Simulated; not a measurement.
# KCl (Pm-3m): notebook, part 2 of 2

Earlier steps stand in the parts before.

## (5) Band structure, r2SCAN

File input.yaml:

```yaml
crystal:
  lattice:
    - [3.839196, 0.0, 0.0]
    - [0.0, 3.839196, 0.0]
    - [0.0, 0.0, 3.839196]
  atoms:
    - { symbol: K, position: [0.0, 0.0, 0.0] }
    - { symbol: Cl, position: [0.5, 0.5, 0.5] }
hamiltonian:
  xc: r2scan
  pseudopotentials: { kind: paw }
kpoints:
  mp_grid: { grid: [7, 7, 7] }
  band_path:
    path:
      - [[0.0, 0.0, 0.0], [0.0, 0.5, 0.0], [0.5, 0.5, 0.0], [0.0, 0.0, 0.0], [0.5, 0.5, 0.5], [0.0, 0.5, 0.0]]
      - [[0.5, 0.5, 0.0], [0.5, 0.5, 0.5]]
    npoints: 14
scf:
  occupations: { method: fermi_dirac, width: 0.05 }
  n_extra_bands: 6
output:
  forces: true
  stress: true
  eigenvalues: true
  fatbands: false
```

Potentials or basis: built-in PAW.

On the command line:

```sh
$ dft run input.yaml --threads 2 --pin off --max-ram 5632MiB --backend cpu --events-out ev --progress --plain --runs-dir out
```

What it wrote:

```text
Warning: RAYON_NUM_THREADS=2 ignored (pool sized by the plan → 2); use --threads N
scf.n_extra_bands = 6 over 8 filled bands (N_el = 16.0): the run solves 14 bands
Engine: dft, x86_64-unknown-linux-gnu
Pseudopotentials: kind: paw
Pseudopotential: K, paw, valence charge 9, recommended cutoff 500 eV (meta_gga), K.paw
Pseudopotential: Cl, paw, valence charge 7, recommended cutoff 500 eV (meta_gga), Cl.paw
Functional definition: r2SCAN
  parameter k0 = 0.174
  parameter k1 = 0.065
  parameter a1 = 4.9479
  exchange = r2scan_x(k0 = k0, k1 = k1, a1 = a1)
  correlation = r2scan_c
Crystal: 2 atoms, lattice volume = 56.588 Å³
Basis set: ecut = 500 eV, 1365 PW (Γ), exchange–correlation on 120×120×120 points (64 copies of the dense FFT grid, shifted against one another)
Bands: 14, of which v1, the nominal top of the filled ones, is band 8 counted from 1 (7 counted from 0)
Symmetry: 48 space group operations
Space group: Pm-3m (ITA 221), of the structure as read, at distance tolerance 3.8e-5 Å
k-points: 20 of 343
Non-local potential: K, projectors of the file, l = 0: 3, l = 1: 2, l = 2: 2
Non-local potential: Cl, projectors of the file, l = 0: 2, l = 1: 2, l = 2: 2
PAW form: soft (Blöchl's): semilocal exchange-correlation on the pseudo side does not see the compensation charge
PAW frozen core: K, regenerated for the run's functional (the file was generated under x = pbe(κ = 0.804, μ = 0.2195149727645171), c = pbe(β = 0.06672455060314922))
PAW frozen core: Cl, regenerated for the run's functional (the file was generated under x = pbe(κ = 0.804, μ = 0.2195149727645171), c = pbe(β = 0.06672455060314922))
PAW one-centre angular grid: K, 302 points (default); XC on 160 Gauss nodes
PAW one-centre angular grid: Cl, 302 points (default); XC on 160 Gauss nodes
Initial density: superposition of atomic densities (neutral atoms: chi_scale 0, normalization atom), corrected by the library's trained network
Initial wavefunctions: pseudopotential atomic-orbital guess
Functional: x = r2scan, c = r2scan; τ floored in thin density (d = 2e-4 eV/Å³)
SCF iter   1: F=—  HF=-2630.348739 eV  |F-HF|=—  |Δ(HF+E_count)|=         —  Δρ=4.19e-3  dr2=5.48e-3  dr2_τ=1.22e-3  ethr=1.77e-3  ⟨swp⟩=7.5  Hψ=1894  notcnv=0
preconditioner: auto → none  [insulator: Δε(μ)=5.582 eV  Ē_g=16.857 eV  σ=0.050 eV  W_gap=1.00  n_scr=6 (ndim 8)  ℏωp=18.5 eV  f_vac=0.010  D(μ)=0.00/eV (n_scr^D=0)  ε∞_Penn≈2.2]
SCF iter   2: F=—  HF=-2630.363915 eV  |F-HF|=—  |Δ(HF+E_count)|=   1.52e-2  Δρ=1.69e-3  dr2=7.02e-4  dr2_τ=7.29e-5  ethr=3.42e-5  ⟨swp⟩=2.0  Hψ=666  notcnv=0  defer=29
SCF iter   3: F=—  HF=-2630.363988 eV  |F-HF|=—  |Δ(HF+E_count)|=   7.29e-5  Δρ=4.54e-4  dr2=4.86e-5  dr2_τ=1.03e-5  ethr=4.38e-6  ⟨swp⟩=2.0  Hψ=346  notcnv=0  defer=29
SCF iter   4: F=—  HF=-2630.363993 eV  |F-HF|=—  |Δ(HF+E_count)|=   5.47e-6  Δρ=7.80e-5  dr2=1.53e-6  dr2_τ=9.69e-7  ethr=3.04e-7  ⟨swp⟩=2.1  Hψ=325  notcnv=0  defer=29
iter 5 did not close the SCF: its close was put off for the readings that it lacked (scf_convergence_deferred on its scf_iter line)
SCF iter   5: F=-2630.363994 eV  HF=-2630.363994 eV  |F-HF|=3.20e-8  |Δ(HF+E_count)|=   6.82e-7  Δρ=1.12e-5  dr2=1.92e-8  dr2_τ=8.09e-9  ethr=9.53e-9  ⟨swp⟩=2.2  Hψ=393  notcnv=0  defer=29
SCF iter   6: F=-2630.363994 eV  HF=-2630.363994 eV  |F-HF|=5.97e-10  |Δ(HF+E_count)|=   3.47e-8  Δρ=1.53e-6  dr2=8.62e-10  dr2_τ=1.47e-10  ethr=1.20e-10  ⟨swp⟩=5.2  Hψ=1306  notcnv=0
SCF 1 converged in 6 iterations: F = -2630.363994 eV  dr2 = 8.62e-10
NSCF: frozen V_eff on 86 k-points
SCF converged after 6 iterations
Free energy (F): -2630.363994 eV
Harris-Foulkes:  -2630.363994 eV  (|F-HF|=5.97e-10)
Internal energy: -2630.363994 eV  (E = F + TS)
E sigma→0 (E₀):  -2630.363994 eV
Fermi energy:    4.584071 eV
--- Per-component energies (eV) ---
  E_band       = -131.734933
  E_kinetic    = 415.044827
  E_local      = -759.484832  (includes V_loc(G=0)·N_el)
  E_nonlocal   = 40.723373
  E_hartree    = 248.039267
  E_xc         = -238.770303
  E_vxc        = -322.109279  (∫ρ·V_xc dr)
  E_paw        = -1454.372323  (= ΣΔE_a)
  E_vpaw       = -20.404254  (= ΣTr[D̂ρ^β])
  E_aug_tail   = 0.000035  (compensation charges beyond the density's cutoff)
  E_vtau       = 18.417290  (kinetic-family band-sum trace: ∫τ·v_τ [+ j·A + Jᵃ·Aᵃ] dr)
  E_ewald      = -881.211446
  E_core_change = -0.332592  (= ΣΔE_core)
  E_smearing   = -0.000000  (= −TS)
  E_closure    = -0.000000  (closes the sum)
  Σ components = -2630.363994   (vs F -2630.363994, Δ=0.00e0)
--- Forces (eV/Å), atoms counted from 1 ---
  atom   1  K     -0.00000000     0.00000000    -0.00000000
  atom   2  Cl     0.00000000    -0.00000000    -0.00000000
  max |Σ_I F_I| component: 5.82e-30 eV/Å
--- Stress (GPa, compression-positive) ---
       -1.075148       0.000000       0.000000
        0.000000      -1.075148       0.000000
        0.000000       0.000000      -1.075148
  P = ⅓ Tr σ = -1.0751 GPa (-10.751 kbar)
--- Band table (eV; the first three rows and the last of 20) ---
  k-point 0: bands = ["-27.3624", "-11.3811", "-9.9803", "-9.9803", "-9.9803", "1.5356", "1.5356", "1.5356", "7.2922", "8.8755", "8.8755", "13.1267", "13.1267", "13.1267"]
  k-point 1: bands = ["-27.3589", "-11.4041", "-9.9746", "-9.9746", "-9.9630", "1.1770", "1.5352", "1.5352", "7.7530", "9.0457", "9.2907", "13.0532", "13.0532", "13.2245"]
  k-point 2: bands = ["-27.3511", "-11.4585", "-9.9618", "-9.9618", "-9.9177", "0.5038", "1.5337", "1.5337", "8.7940", "9.5267", "10.2174", "12.9641", "12.9641", "13.4719"]
  k-point 19: bands = ["-27.3126", "-10.9943", "-10.1405", "-10.1402", "-10.1402", "0.4687", "0.4687", "0.5025", "10.8070", "11.0875", "11.0875", "12.3360", "12.4544", "12.4544"]
```

Run time: 1 s. Hardware: 2 threads of AMD EPYC 9R45 (Zen 5), shared host; peak memory 0.46 GiB.

Results:

- Free energy: -2630.3640 eV
- Pressure: -1.1 GPa
- Band gap on the k mesh: 5.57 eV, indirect (least direct gap 5.76 eV)
- Band gap along the path: 5.55 eV, indirect (least direct gap 5.76 eV)

Levels at the corners of the path, in eV from the valence-band top:
```tsv
point	band 6	band 7	band 8	band 9	band 10	band 11
Γ	-0.20	-0.20	-0.20	5.55	7.14	7.14
X	-1.76	-0.21	-0.21	8.43	8.53	9.01
M	-1.21	-1.21	0.00	6.81	8.01	9.65
Γ	-0.20	-0.20	-0.20	5.55	7.14	7.14
R	-1.32	-1.32	-1.32	9.43	9.43	9.43
X	-1.76	-0.21	-0.21	8.43	8.53	9.01
M	-1.21	-1.21	0.00	6.81	8.01	9.65
R	-1.32	-1.32	-1.32	9.43	9.43	9.43
```

Caveat: the PAW data sets come from PBE, with cores solved anew for the run's functional, which leaves a small shift of forces and pressure.

## (6) Single point, LDA, 26.60 Å³/atom (volume scaled by 0.94)

File input.yaml:

```yaml
crystal:
  lattice:
    - [3.7608230702, 0.0, 0.0]
    - [0.0, 3.7608230702, 0.0]
    - [0.0, 0.0, 3.7608230702]
  atoms:
    - { symbol: K, position: [0.0, 0.0, 0.0] }
    - { symbol: Cl, position: [0.5, 0.5, 0.5] }
hamiltonian:
  xc: lda
  pseudopotentials: { kind: paw }
kpoints:
  mp_grid: { grid: [7, 7, 7] }
scf:
  occupations: { method: fermi_dirac, width: 0.05 }
output:
  forces: true
  stress: true
  eigenvalues: true
```

Potentials or basis: built-in PAW.

On the command line:

```sh
$ dft run input.yaml --threads 2 --pin off --max-ram 5632MiB --backend cpu --events-out ev --progress --plain --runs-dir out
```

Run time: 0.24 s. Hardware: 2 threads of AMD EPYC 9R45 (Zen 5), shared host; peak memory 0.32 GiB.

Results (log left out):

```yaml
Free_energy: -2544.1907 eV
Pressure: -2.3 GPa
Band_gap_on_the_k_mesh: 4.65 eV, indirect (least direct gap 4.85 eV)
```

Caveat: odd divisions of the mesh miss points on the zone boundary, where band edges often lie, so the gap on the mesh can be too wide; the PAW data sets come from PBE, with cores solved anew for the run's functional, which leaves a small shift of forces and pressure.

## (7) Single point, LDA, 27.16 Å³/atom (volume scaled by 0.96)

Changes to input.yaml since step 6:

```diff
@@ -2,5 +2,5 @@
   lattice:
-    - [3.7608230702, 0.0, 0.0]
-    - [0.0, 3.7608230702, 0.0]
-    - [0.0, 0.0, 3.7608230702]
+    - [3.7873086124, 0.0, 0.0]
+    - [0.0, 3.7873086124, 0.0]
+    - [0.0, 0.0, 3.7873086124]
   atoms:
```

On the command line:

```sh
$ dft run input.yaml --threads 2 --pin off --max-ram 5632MiB --backend cpu --events-out ev --progress --plain --runs-dir out
```

It took 0.27 s on 2 threads of AMD EPYC 9R45 (Zen 5), shared host; peak memory 0.33 GiB.

The run converged. Its results:

* Free energy: -2544.1734 eV
* Pressure: -2.6 GPa
* Band gap on the k mesh: 4.56 eV, indirect (least direct gap 4.75 eV)

Caveat: odd divisions of the mesh miss points on the zone boundary, where band edges often lie, so the gap on the mesh can be too wide; the PAW data sets come from PBE, with cores solved anew for the run's functional, which leaves a small shift of forces and pressure.

## (8) Single point, LDA, 27.73 Å³/atom (volume scaled by 0.98)

Changes to input.yaml since step 7:

```diff
@@ -2,5 +2,5 @@
   lattice:
-    - [3.7873086124, 0.0, 0.0]
-    - [0.0, 3.7873086124, 0.0]
-    - [0.0, 0.0, 3.7873086124]
+    - [3.8134288075, 0.0, 0.0]
+    - [0.0, 3.8134288075, 0.0]
+    - [0.0, 0.0, 3.8134288075]
   atoms:
```

On the command line:

```sh
$ dft run input.yaml --threads 2 --pin off --max-ram 5632MiB --backend cpu --events-out ev --progress --plain --runs-dir out
```

Wall time 0.26 s (2 threads of AMD EPYC 9R45 (Zen 5), shared host); peak memory 0.33 GiB.

It converged, with:

- Free energy: -2544.1539 eV
- Pressure: -2.9 GPa
- Band gap on the k mesh: 4.47 eV, indirect (least direct gap 4.66 eV)

Caveat: odd divisions of the mesh miss points on the zone boundary, where band edges often lie, so the gap on the mesh can be too wide; the PAW data sets come from PBE, with cores solved anew for the run's functional, which leaves a small shift of forces and pressure.

## (9) Single point, LDA, 28.29 Å³/atom

Changes to input.yaml since step 8:

```diff
@@ -2,5 +2,5 @@
   lattice:
-    - [3.8134288075, 0.0, 0.0]
-    - [0.0, 3.8134288075, 0.0]
-    - [0.0, 0.0, 3.8134288075]
+    - [3.839196, 0.0, 0.0]
+    - [0.0, 3.839196, 0.0]
+    - [0.0, 0.0, 3.839196]
   atoms:
```

Potentials or basis: built-in PAW.

On the command line:

```sh
$ dft run input.yaml --threads 2 --pin off --max-ram 5632MiB --backend cpu --events-out ev --progress --plain --runs-dir out
```

Run time: 0.26 s. Hardware: 2 threads of AMD EPYC 9R45 (Zen 5), shared host; peak memory 0.33 GiB.

Results (log left out):

| Item | Value |
| --- | --- |
| Free energy | -2544.1325 eV |
| Pressure | -3.2 GPa |
| Band gap on the k mesh | 4.39 eV, indirect (least direct gap 4.57 eV) |

Caveat: odd divisions of the mesh miss points on the zone boundary, where band edges often lie, so the gap on the mesh can be too wide; the PAW data sets come from PBE, with cores solved anew for the run's functional, which leaves a small shift of forces and pressure.

## (10) Single point, LDA, 28.86 Å³/atom (volume scaled by 1.02)

Changes to input.yaml since step 9:

```diff
@@ -2,5 +2,5 @@
   lattice:
-    - [3.839196, 0.0, 0.0]
-    - [0.0, 3.839196, 0.0]
-    - [0.0, 0.0, 3.839196]
+    - [3.8646218801, 0.0, 0.0]
+    - [0.0, 3.8646218801, 0.0]
+    - [0.0, 0.0, 3.8646218801]
   atoms:
```

On the command line:

```sh
$ dft run input.yaml --threads 2 --pin off --max-ram 5632MiB --backend cpu --events-out ev --progress --plain --runs-dir out
```

Run time: 0.25 s. Hardware: 2 threads of AMD EPYC 9R45 (Zen 5), shared host; peak memory 0.31 GiB.

It converged, with:

```yaml
Free_energy: -2544.1095 eV
Pressure: -3.4 GPa
Band_gap_on_the_k_mesh: 4.31 eV, indirect (least direct gap 4.49 eV)
```

Caveat: odd divisions of the mesh miss points on the zone boundary, where band edges often lie, so the gap on the mesh can be too wide; the PAW data sets come from PBE, with cores solved anew for the run's functional, which leaves a small shift of forces and pressure.

## (11) Single point, LDA, 29.43 Å³/atom (volume scaled by 1.04)

Changes to input.yaml since step 10:

```diff
@@ -2,5 +2,5 @@
   lattice:
-    - [3.8646218801, 0.0, 0.0]
-    - [0.0, 3.8646218801, 0.0]
-    - [0.0, 0.0, 3.8646218801]
+    - [3.8897175305, 0.0, 0.0]
+    - [0.0, 3.8897175305, 0.0]
+    - [0.0, 0.0, 3.8897175305]
   atoms:
```

On the command line:

```sh
$ dft run input.yaml --threads 2 --pin off --max-ram 5632MiB --backend cpu --events-out ev --progress --plain --runs-dir out
```

It took 0.25 s on 2 threads of AMD EPYC 9R45 (Zen 5), shared host; peak memory 0.33 GiB.

Results (log left out):

| Property | Result |
| --- | --- |
| Free energy | -2544.0851 eV |
| Pressure | -3.5 GPa |
| Band gap on the k mesh | 4.23 eV, indirect (least direct gap 4.41 eV) |

Caveat: odd divisions of the mesh miss points on the zone boundary, where band edges often lie, so the gap on the mesh can be too wide; the PAW data sets come from PBE, with cores solved anew for the run's functional, which leaves a small shift of forces and pressure.

## (12) Single point, LDA, 29.99 Å³/atom (volume scaled by 1.06)

Changes to input.yaml since step 11:

```diff
@@ -2,5 +2,5 @@
   lattice:
-    - [3.8897175305, 0.0, 0.0]
-    - [0.0, 3.8897175305, 0.0]
-    - [0.0, 0.0, 3.8897175305]
+    - [3.9144934694, 0.0, 0.0]
+    - [0.0, 3.9144934694, 0.0]
+    - [0.0, 0.0, 3.9144934694]
   atoms:
```

Potentials or basis: built-in PAW.

On the command line:

```sh
$ dft run input.yaml --threads 2 --pin off --max-ram 5632MiB --backend cpu --events-out ev --progress --plain --runs-dir out
```

It took 0.25 s on 2 threads of AMD EPYC 9R45 (Zen 5), shared host; peak memory 0.33 GiB.

It converged, with:

```
Free energy            : -2544.0595 eV
Pressure               : -3.7 GPa
Band gap on the k mesh : 4.16 eV, indirect (least direct gap 4.34 eV)
```

Caveat: odd divisions of the mesh miss points on the zone boundary, where band edges often lie, so the gap on the mesh can be too wide; the PAW data sets come from PBE, with cores solved anew for the run's functional, which leaves a small shift of forces and pressure.

## (13) Equation of state, LDA

No new run: the results of the series are fitted here.

What came out:

| Quantity | Value |
| --- | --- |
| Equilibrium volume | 24.04 Å³/atom (rough: see the caveat) |
| Bulk modulus | 29 GPa (rough) |

Energy against volume, from the lowest point:
```tsv
volume (Å³/atom)	energy (meV/atom)
26.596	0.00
27.162	8.65
27.728	18.41
28.294	29.11
28.860	40.62
29.426	52.83
29.991	65.64
```

Caveat: the minimum lies near or beyond the end of the volumes run.

## (14) Overview

| task | level | cutoff (eV) | points for each segment of the path | gap on the mesh (eV) | pressure (GPa) |
| --- | --- | --- | --- | --- | --- |
| band structure | LDA | 420 | 14 | 4.39 | -3.2 |
| band structure | PBE | 420 | 14 | 4.82 | -0.1 |
| band structure | PBEsol | 420 | 14 | 4.64 | -1.4 |
| band structure | r2SCAN | 500 | 14 | 5.57 | -1.1 |
| equation of state | LDA | 420 | - | - | - |

Alike in all rows: potentials or basis built-in PAW; no spin polarisation; cell as given; k mesh 7 × 7 × 7; smearing fermi-dirac 0.05 eV.

On the cell as given the gap runs from 4.36 eV (LDA) to 5.55 eV (r2SCAN). The pressure there spans -3.2 GPa (LDA) to -0.1 GPa (PBE); a positive pressure means that this level wants a larger cell, a negative one a smaller.

Caveats: the PAW data sets come from PBE, with cores solved anew for the run's functional, which leaves a small shift of forces and pressure (some runs); the minimum lies near or beyond the end of the volumes run (some runs).

Total energies depend on the potentials used, so only differences within one code and one set of settings carry meaning.
